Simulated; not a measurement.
Calculated Re-185 nuclear quadrupole resonance for Ba3LaZnReWO12

Cell: a Materials Project structure (computed, not necessarily an observed phase), atoms as given.

Space group R3m:H (No. 160); a = 5.7396, c = 27.7604 Å, γ = 120.00°.

```
site  Wyckoff  site symmetry       x       y       z
 Ba1       3a             3m  0.0000  0.0000  0.2915
 Ba2       3a             3m  0.0000  0.0000  0.7088
 Ba3       3a             3m  0.0000  0.0000  0.8690
  La       3a             3m  0.0000  0.0000  0.1273
  Zn       3a             3m  0.0000  0.0000  0.0007
  Re       3a             3m  0.0000  0.0000  0.5780
   W       3a             3m  0.0000  0.0000  0.4222
  O8       9b             .m  0.3299  0.1650  0.3802
 O11       9b             .m  0.1634  0.8366  0.4576
 O14       9b             .m  0.3176  0.1588  0.5423
 O17       9b             .m  0.1569  0.8431  0.6208
```

One atom of each set is listed; the run and its k-mesh use a cell of 19 atoms with edges of 9.83, 9.83, 9.83 Å.

All values are calculated (DFT, PBE, plane waves and PAW, scalar-relativistic, 420 eV cutoff, Γ-centred 5×5×5 k-points, Fermi–Dirac smearing 0.02 eV), not measured.

Re-185: I = 5/2, Q = 2180 mb (year-2017 value). Static lattice, zero field.

Task: At which frequencies do the Re-185 NQR lines lie?

Result: For I = 5/2 and η = 0 the lines are 3|C_Q|/20 and twice that; η pulls their ratio below 2.

```
site  atoms  V_zz (10²¹ V/m²)  C_Q (MHz)     η  line frequencies (MHz)
  Re      1              2.51        132  0.00              19.9, 39.7
```

Task: And for ¹⁸⁷Re (I = 5/2, Q = 2070 mb) on Re?

Result: C_Q scales with Q to 126 MHz, with lines at 18.8, 37.7 MHz.

An axis of threefold or higher order runs through Re, so V_zz lies along it and η is zero.

The largest force is 0.7 eV/Å, so the atoms aren't at the calculated equilibrium and relaxing them would move these values. Spin–orbit coupling is left out, which by the program's warning shifts gradients at and beside heavy atoms such as Re by some per cent, and by up to a factor of two.

Hardware: 1 thread of Intel Xeon 6975P-C (Granite Rapids) (x86_64; 16 cores open to the job, memory cap 2.5 GiB, no GPU), a shared host with a load of 0.6 a core. Wall time 47 s, CPU time 47 s, peak memory 0.92 GiB.
